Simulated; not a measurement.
The system is TaMoW.

```xyz
3
Lattice="0.0000 2.2861 6.7469 1.6019 0.0000 6.7469 1.6019 2.2861 0.0000" Properties=species:S:1:pos:R:3 pbc="T T T"
W     1.6019    2.2861    4.5351
Ta    1.6019    2.2861    8.9910
Mo    1.6019    2.2861   13.4613
```

The cell comes from a database or a generator and needn't be the stable form of this composition.

Base run:

| Item | Value |
| --- | --- |
| Program | unnamed code |
| Functional | r2SCAN |
| Potentials or basis | all-electron LAPW, scalar-relativistic |
| Cutoff | 257 eV |
| Density cutoff | 1030 eV |
| Basis error allowed | 0.002 eV/atom |
| k mesh | 10 × 10 × 10 |
| Occupations | fermi-dirac, width 0.05 eV |
| Spin | no spin polarisation |

Its results: pressure -1.6 GPa; largest force 0.033 eV/Å.

Q: After a change of settings the same cell gave: pressure -11.1 GPa; largest force 0.037 eV/Å. Which change was it?
A. functional from r2SCAN to PBEsol; basis error allowed from 0.002 eV/atom to 0.001 eV/atom
B. functional from r2SCAN to LDA
C. functional from r2SCAN to PBEsol

A: B.

Not every run made on this cell is shown here.

Wall-clock times with 3 atoms in the input: PBEsol single point, 3.1 min; LDA band structure, 3.2 min; PBEsol band structure, 3.4 min; r2SCAN band structure, 3.7 min. They ran on 2 threads of Arm Neoverse V1 or Arm Neoverse V2. This isn't a like-for-like benchmark. The hosts were shared, and the program was a development build.
